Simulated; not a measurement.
**Is this BPd2 structure a true minimum?**

It was relaxed at this level from a cell as deposited in COD.

Level of theory: DFT PBE, scalar-relativistic, plane waves, PAW. Settings: cutoff 420 eV, Γ-centred mesh 8×8×12 on the computed 6-atom cell, Gaussian smearing of 0.10 eV; no spin polarisation.

The cell below (6 atoms, space group Pnnm (No. 58)) is relaxed within its symmetry.

```
B Pd
1.0
     4.77223    0.00000    0.00000
     0.00000    5.14337    0.00000
     0.00000    0.00000    3.15626
B Pd
2 4
Direct
  0.00000 0.00000 0.00000
  0.50000 0.50000 0.50000
  0.25599 0.34297 0.00000
  0.74401 0.65703 0.00000
  0.75599 0.15703 0.50000
  0.24401 0.84297 0.50000
```

For the test a repeat of it with 12 atoms (edges 3.16, 4.77, 10.29 Å) was strained at random (σ = 1.5 % a component), the atoms were moved at random (σ = 0.05 Å), and all was relaxed again on a coarse 8×4×2 mesh (in the run’s order of axes) with 0.20 eV smearing, with no symmetry imposed.

Question: What happens?

Answer: It returns, within 1 meV/atom of the unmoved cell on that mesh and with the same symmetry when read at 0.1 Å. No instability shows in this cell; modes of other wave vectors, which need another repeat, aren't tested.

Wall time of the runs, where recorded: PBE single point (12 atoms), 35 s; PBE cell relaxation (2 runs, 6 to 12 atoms), 5.1 to 6.5 min each. They ran on one thread of Arm Neoverse N1. The times give a sense of scale, and aren't a controlled comparison. The hosts were shared with other jobs. The program was a development build.
